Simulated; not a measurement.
Crystal: LaGe3Rh.

```
La Rh Ge
1.0
    -2.21609    2.21609    5.05065
     2.21609   -2.21609    5.05065
     2.21609    2.21609   -5.05065
La Rh Ge
1 1 3
Direct
  0.57868 0.57868 0.00000
  0.23888 0.23888 0.00000
  0.00038 0.00038 0.00000
  0.84193 0.34193 0.50000
  0.34193 0.84193 0.50000
```

The cell is a database's computed one.

- Program: an electronic-structure code
- Task: relaxation of cell and atoms
- Functional: revPBE
- Dispersion: D3(BJ)
- Potentials or basis: built-in PAW
- Cutoff: 420 eV (not typed: the program's choice for these potentials)
- k mesh: 9 × 9 × 9
- Occupations: fermi-dirac, width 0.05 eV
- Spin: no spin polarisation

At the start: volume 19.84 Å³/atom.

**Question.** How do energy, volume and symmetry change on relaxing?

**Answer.** It ends after 6 steps and the volume is 19.23 Å³/atom (-3.1 %); space group I4mm (No. 107, to 0.05 Å).

Step by step:
```csv
step,energy change (eV),largest force (eV/Å),volume (Å³)
1,0.0000,0.0964,99.22
2,-0.0277,0.0447,94.91
3,-0.0333,0.0201,96.24
4,-0.0333,0.0102,96.17
5,-0.0333,0.0025,96.16
6,-0.0325,0.0025,96.16
```

Final structure:
```
La Rh Ge
1.0
    -2.19061    2.19061    5.00961
     2.19061   -2.19061    5.00961
     2.19061    2.19061   -5.00961
La Rh Ge
1 1 3
Direct
  0.58111 0.58111 0.00000
  0.23687 0.23687 0.00000
  0.99850 0.99850 0.00000
  0.84266 0.34266 0.50000
  0.34266 0.84266 0.50000
```

Caveat: the plane-wave basis is chosen anew once the cell has moved, so the energies of steps on either side of that aren't comparable; the PAW data sets come from PBE, with cores solved anew for the run's functional, which leaves a small shift of forces and pressure.

Cost: the revPBE+D3(BJ) cell relaxation behind this (5 atoms in its input) took 42 s on 2 threads of Intel Xeon 6975P-C (Granite Rapids), with a peak memory of 0.63 GiB. Command: `dft run input.yaml --threads 2 --pin off --max-ram 5632MiB --backend cpu --events-out ev --progress --plain --runs-dir out`. The host was shared, and the program was a development build.
